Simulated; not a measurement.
# Two runs on TlBiTe2

The cell is COD entry 2310403, as deposited and not checked against the literature; nothing was relaxed. Its inner coordinates are ideal values, not refined ones.

First run: DFT, PBE, PAW with the program's default frozen-core files, scalar-relativistic.

Command: `dft run input.yaml --threads 1 --pin off --max-ram 3072MiB --backend cpu --events-out ev --progress --plain --runs-dir out` The run took 88 s on 1 thread of Arm Neoverse V1, with other jobs on the host.

```yaml
crystal:
  lattice:
    - [2.2633326792, 1.3067357316, 7.7058812461]
    - [-2.2633326792, 1.3067357316, 7.7058812461]
    - [0.0, -2.6134714632, 7.7058812461]
  atoms:
    - { symbol: Tl, position: [0.0, 0.0, 0.0] }
    - { symbol: Bi, position: [0.5, 0.5, 0.5] }
    - { symbol: Te, position: [0.75, 0.75, 0.75] }
    - { symbol: Te, position: [0.25, 0.25, 0.25] }
kpoints:
  mp_grid: { grid: [10, 10, 10] }
  band_path:
    path:
      - [0.0, 0.0, 0.0]
      - [0.5, 0.5, 0.5]
      - [0.8141625592, 0.1858374408, 0.5]
      - [0.5, -0.1858374408, 0.1858374408]
      - [0.5, 0.0, 0.0]
      - [0.0, 0.0, 0.0]
      - [0.3429187204, -0.3429187204, 0.0]
      - [0.6570812796, 0.0, 0.3429187204]
      - [0.5, 0.0, 0.5]
    npoints: 14
scf:
  occupations: { method: fermi_dirac, width: 0.05 }
hamiltonian:
  xc: pbe
  pseudopotentials: { kind: paw }
output:
  forces: true
  stress: true
  eigenvalues: true
  efg: { contact_densities: true }
  populations: true
  bader: true
  dos: { projected: true, de: 0.2, e_range: [-14, 8] }
  write_density: true
  write_potential: true
  elf: true
  volumetric_format: npy
```

Result: converged; pressure 0.72 GPa; largest force 0.818 eV/Å; gap on the k mesh 0.20 eV; 7 SCF iterations.

Spin–orbit coupling is left out, though it moves levels of the heavy atoms by tenths of an eV or more.

The input is then changed:

```diff
@@ -28,4 +28,5 @@
   xc: pbe
   pseudopotentials: { kind: paw }
+  dispersion: d3bjatm
 output:
   forces: true
@@ -34,6 +35,4 @@
   efg: { contact_densities: true }
   populations: true
-  bader: true
-  dos: { projected: true, de: 0.2, e_range: [-14, 8] }
   write_density: true
   write_potential: true
```

**Question.** Predict the outcome of the changed run.

**Answer.** It converged; pressure -1.05 GPa; largest force 0.823 eV/Å; gap on the k mesh 0.20 eV; 7 SCF iterations.
